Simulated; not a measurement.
KNi2S2:

```
Ni K S
1.0
    -1.89550    1.89550    6.41450
     1.89550   -1.89550    6.41450
     1.89550    1.89550   -6.41450
Ni K S
2 1 2
Direct
  0.25000 0.75000 0.50000
  0.75000 0.25000 0.50000
  0.00000 0.00000 0.00000
  0.64000 0.64000 0.00000
  0.36000 0.36000 0.00000
```

Base run:

- Program: an electronic-structure code
- Functional: PBE
- Potentials or basis: built-in PAW
- Cutoff: 420 eV (not typed: the program's choice for these potentials)
- k mesh: 10 × 10 × 10
- Occupations: fermi-dirac, width 0.05 eV
- Spin: no spin polarisation

Its results: band gap on the k mesh none (metal or under the smearing width); pressure -4.7 GPa; largest force 1.720 eV/Å.

**Question.** The run is repeated on the same cell with these changes: spin from no spin polarisation to collinear spin, random start. What comes out?

**Answer.** Band gap on the k mesh none (metal or under the smearing width); pressure -3.3 GPa; net moment 2.52 μB per cell; site moments Ni +0.98; K +0.01; S +0.20 μB; largest force 1.221 eV/Å.

Caveats: forces of over 1 eV/Å show positions far from the minimum, so gaps and moduli don't describe the material at rest.

Of two timed runs behind this (PBE single point; inputs of 5 atoms), the shorter needed 11 s of wall time and the longer 70 s, on 2 threads of Arm Neoverse V1. Launch command: `dft run input.yaml --threads 2 --pin off --max-ram 5632MiB --backend cpu --events-out ev --progress --plain --runs-dir out`. The hosts were shared with other jobs. The program was a development build.
